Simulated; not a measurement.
Crystal: GeSe.

```
Se Ge
1.0
    10.79000    0.00000    0.00000
     0.00000    3.82000    0.00000
     0.00000    0.00000    4.38000
Se Ge
4 4
Direct
  0.14800 0.25000 0.50300
  0.64800 0.25000 0.99700
  0.35200 0.75000 0.00300
  0.85200 0.75000 0.49700
  0.87900 0.25000 0.10600
  0.37900 0.25000 0.39400
  0.62100 0.75000 0.60600
  0.12100 0.75000 0.89400
```

```yaml
Program: an electronic-structure code
Task: relaxation of cell and atoms
Functional: BLYP
Potentials_or_basis: built-in PAW
Cutoff: "420 eV (not typed: the program's choice for these potentials)"
k_mesh: 3 × 7 × 6
Occupations: fermi-dirac, width 0.05 eV
Spin: no spin polarisation
```

At the start: volume 22.57 Å³/atom.

Task: Where does the relaxation end?

Result: It ends after 28 steps and the volume is 39.68 Å³/atom (+75.8 %); space group Pnma (No. 62, to 0.05 Å).

The path:
```tsv
step	energy change (eV)	largest force (eV/Å)	volume (Å³)
1	0.0000	0.3086	180.53
2	-0.7179	0.1128	207.63
3	-0.8483	0.0783	220.49
4	-0.9077	0.0796	235.50
5	-0.9118	0.0148	234.34
6	-0.9126	0.0066	234.77
7	-0.9128	0.0038	234.65
8	-0.9591	0.0024	234.65
9	-0.9798	0.0051	242.27
10	-0.9961	0.0221	257.39
11	-0.9986	0.0103	260.26
12	-0.9974	0.0553	266.55
13	-0.9990	0.0029	265.74
14	-0.9992	0.0038	265.26
15	-0.9995	0.0036	264.63
16	-0.9995	0.0016	264.82
17	-1.0077	0.0023	264.82
18	-1.0098	0.0066	269.13
19	-1.0128	0.0281	280.16
20	-1.0108	0.0736	290.59
21	-1.0112	0.0565	292.28
22	-1.0134	0.0044	291.16
23	-1.0198	0.0044	291.16
24	-1.0209	0.0026	293.60
25	-1.0243	0.0115	303.33
26	-1.0262	0.0236	313.55
27	-1.0263	0.0066	317.46
28	-1.0317	0.0072	317.46
```

Final structure:
```
Se Ge
1.0
    16.07539    0.00000    0.00000
     0.00000    3.91034    0.00000
     0.00000    0.00000    5.05023
Se Ge
4 4
Direct
  0.17670 0.25000 0.41417
  0.67670 0.25000 0.08583
  0.32330 0.75000 0.91417
  0.82330 0.75000 0.58583
  0.83222 0.25000 0.23839
  0.33222 0.25000 0.26161
  0.66778 0.75000 0.73839
  0.16778 0.75000 0.76161
```

Caveat: the volume moved by over 15 %; the plane-wave basis is chosen anew once the cell has moved, so the energies of steps on either side of that aren't comparable; this functional lacks dispersion, which binds the layers, so the pressure and a relaxed spacing across them are unreliable, and here the layers came unbound; the volume moved by +76 % from the deposited cell, more than functionals usually miss; the PAW data sets come from PBE, with cores solved anew for the run's functional, which leaves a small shift of forces and pressure.

The BLYP cell relaxation behind this (8 atoms in its input) took 3.1 min (wall time) on 4 threads of Intel Xeon 6975P-C (Granite Rapids), with a peak memory of 1.2 GiB. Command: `dft run input.yaml --threads 4 --pin off --max-ram 11264MiB --backend cpu --events-out ev --progress --plain --runs-dir out`. The host was shared with other jobs. The program was a development build.
